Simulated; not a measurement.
# Sb: a single-point run

Wanted: a converged single-point run for Sb, and a check of what comes out.

Computed with an electronic-structure code (DFT, r2SCAN, PAW with the program's default frozen-core files, scalar-relativistic, unless a step's input says otherwise).

### Step 1. The system as given

Symmetry: Im-3m, No. 229, cubic system. Conventional cell: a = 3.804 Å, b = 3.804 Å, c = 3.804 Å, α = 90.00°, β = 90.00°, γ = 90.00°. Sb (site symmetry m-3m) is surrounded by 8 Sb at 3.29 Å.

As a file:

```
CELL_PARAMETERS angstrom
-1.90202 1.90202 1.90202
1.90202 -1.90202 1.90202
1.90202 1.90202 -1.90202
ATOMIC_POSITIONS crystal
Sb 0.00000 0.00000 0.00000
```

### Step 2. The calculation

File input.yaml:

```yaml
crystal:
  lattice:
    - [-1.9020240592, 1.9020240592, 1.9020240592]
    - [1.9020240592, -1.9020240592, 1.9020240592]
    - [1.9020240592, 1.9020240592, -1.9020240592]
  atoms:
    - { symbol: Sb, position: [0.0, 0.0, 0.0] }
kpoints:
  mp_grid: { grid: [12, 12, 12] }
scf:
  occupations: { method: fermi_dirac, width: 0.08 }
  max_iter: 80
hamiltonian:
  xc: r2scan
  pseudopotentials: { kind: paw }
output:
  forces: true
  stress: true
  eigenvalues: true
  efg: { contact_densities: true }
basis:
  ecutwfc: "120 eV"
```

Launch:

```bash
dft run input.yaml --threads 1 --pin off --max-ram 2048MiB --backend cpu --events-out ev --progress --plain --runs-dir out
```

Q: Will this input give a usable result? If not, why, and what should change?

The program finished normally, with warnings (cutoff below recommended, efg cores unanswered, gradients without spin orbit). It gives a pressure of -32 GPa, which is large.

In the input, basis.ecutwfc is 120 eV. The cutoff lies far under what these potentials need. The potentials' recommended cutoff is 500 eV.

To check: delete basis.ecutwfc (the default then holds).

Run times: of two timed runs behind this, the shorter took 2.4 s of wall time and the longer 4.8 s, on one thread of Arm Neoverse V1. The hosts were shared, and the program was a development build.
